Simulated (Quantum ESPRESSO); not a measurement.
# LiBr in Quantum ESPRESSO: the effect of functional

Crystal: LiBr.

```xyz
2
Lattice="0.0000 2.7506 2.7506 2.7506 0.0000 2.7506 2.7506 2.7506 0.0000" Properties=species:S:1:pos:R:3 pbc="T T T"
Br    2.7506    2.7506    2.7506
Li    0.0000    0.0000    0.0000
```

Alike in all runs:

| Item | Value |
| --- | --- |
| Program | Quantum ESPRESSO 7.5 |
| Task | dielectric tensor |
| Cutoff | 1007 eV |
| Density cutoff | 4027 eV |
| k mesh | 6 × 6 × 6, shifted |
| Occupations | fermi-dirac, width 0.05 eV |
| Spin | no spin polarisation |

**Question.** One run gave: pressure 1.8 GPa; dielectric constant 3.35 mean. Which functional did it use?
A. AM05
B. WC
C. PBEsol
D. LDA
E. BLYP

**Answer.** E.

```csv
functional,potentials or basis,pressure (GPa),dielectric constant (mean)
LDA,PseudoDojo 0.4.1 SR LDA standard,-2.8,3.50
PBE,PseudoDojo 0.4.1 SR PBE standard,0.1,3.42
PBEsol,PseudoDojo 0.4.1 SR PBEsol standard,-1.3,3.48
WC,PseudoDojo 0.4.1 SR PBE standard,-1.1,3.49
BLYP,PseudoDojo 0.4.1 SR PBE standard,1.8,3.35
AM05,PseudoDojo 0.4.1 SR PBE standard,-0.3,3.44
```

Caveats: the potentials were made for another functional, which shifts forces and pressure (some runs).

Time and hardware: 6 timed runs behind this (inputs of 2 atoms) took 1.8 to 2.1 min of wall time each (median 2 min), on one thread of Arm Neoverse V2. The hosts were shared with other jobs.
